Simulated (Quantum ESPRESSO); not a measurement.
The system is KNbO3.

```xyz
5
Lattice="4.0292 0.0000 0.0000 0.0000 4.0292 0.0000 0.0000 0.0000 4.0292" Properties=species:S:1:pos:R:3 pbc="T T T"
Nb    2.0146    2.0146    2.0146
K     0.0000    0.0000    0.0000
O     2.0146    2.0146    0.0000
O     2.0146    0.0000    2.0146
O     0.0000    2.0146    2.0146
```

Measurements of this composition are mostly on another form, of space group No. 38.

* Program: Quantum ESPRESSO 7.5
* Task: phonons
* Functional: PBE
* Dispersion: D2
* Potentials or basis: PseudoDojo 0.4.1 SR PBE standard
* Cutoff: 1143 eV
* Density cutoff: 4572 eV
* k mesh: 6 × 6 × 6, shifted
* Occupations: fermi-dirac, width 0.05 eV
* Spin: no spin polarisation
* Mixing beta: 0.5
* Most SCF iterations: 120
* SCF threshold: 1e-09 Ry

The cell and the atoms were relaxed first, to 12.78 Å³/atom (a = 3.998 Å, b = 3.998 Å, c = 3.998 Å, α = 90.00°, β = 90.00°, γ = 90.00°), and the response was taken there.

The first run showed a gap, so the response started from a second, tighter run with fixed occupations.

Q: Which optical modes does the crystal have at the zone centre, and which show in infrared and Raman spectra?

A: The optical modes are 3T1u + T2u. Infrared active: 3T1u. None is Raman active.

Optical modes at Γ, degenerate ones joined, polar ones without the macroscopic field:
```csv
cm⁻¹,components,symmetry,active in,"IR intensity, summed ((D/Å)²/amu)"
191i,3,T1u,IR,258.31
214,3,T1u,IR,8.76
265,3,T2u,silent,0.00
496,3,T1u,IR,55.78
```

Zone-centre frequencies without and with the macroscopic field along z (cm⁻¹):
|  | optical modes in rising order |
| --- | --- |
| without | 191i 191i 191i 214 214 214 265 265 265 496 496 496 |
| with the field | 191i 191i 205 214 214 265 265 265 414 496 496 783 |

Born effective charge tensors (e):
atom 1, Nb
```
9.55 0.00 0.00
0.00 9.55 0.00
0.00 0.00 9.55
```
atom 2, K
```
1.14 0.00 0.00
0.00 1.14 0.00
0.00 0.00 1.14
```
atom 3, O
```
-1.71  0.00  0.00
 0.00 -1.71  0.00
 0.00  0.00 -7.24
```
atom 4, O
```
-1.71  0.00  0.00
 0.00 -7.24  0.00
 0.00  0.00 -1.71
```
atom 5, O
```
-7.24  0.00  0.00
 0.00 -1.71  0.00
 0.00  0.00 -1.71
```

Caveat: some modes are imaginary.

Cost: the PBE+D2 phonon run behind this took 18 min of wall time on one thread of Arm Neoverse V2. The host was shared, so the time is rough.
